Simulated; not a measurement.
## GaAs: the effect of functional

The system is GaAs.

```
As Ga
1.0
     2.62045    0.00000    0.00000
     0.00000    5.16191    0.00000
     0.00000    0.00000    2.76449
As Ga
1 1
Direct
  0.00000 0.00000 0.00061
  0.00000 0.50000 0.64939
```

Measurements of this composition are mostly on another form, of space group No. 216.

The cell isn't the ideal one: volume scaled by 0.94.

Alike in all runs:

```yaml
Program: an electronic-structure code
Task: single point
Potentials_or_basis: built-in PAW
k_mesh: 10 × 5 × 9
Occupations: fermi-dirac, width 0.05 eV
Spin: no spin polarisation
```

One run gave: pressure 1.9 GPa; largest force 0.11 eV/Å. Which functional did it use?
A. r2SCAN
B. LDA
C. PBEsol

A.

```csv
functional,cutoff,pressure (GPa),largest force (eV/Å)
LDA,420 eV (not typed: the program's choice for these potentials),-1.5,0.07
PBEsol,420 eV (not typed: the program's choice for these potentials),0.4,0.05
r2SCAN,500 eV (not typed: the program's choice for these potentials),1.9,0.11
```

Caveats: the PAW data sets come from PBE, with cores solved anew for the run's functional, which leaves a small shift of forces and pressure.

Wall time of the runs with 2 atoms in the input: PBEsol single point, 1.9 s; LDA single point, 2.6 s; r2SCAN single point, 4.1 s. They ran on 2 threads of Intel Xeon Platinum 8488C (Sapphire Rapids). The times give a sense of scale, and aren't a controlled comparison. The hosts were shared with other jobs. The program was a development build.
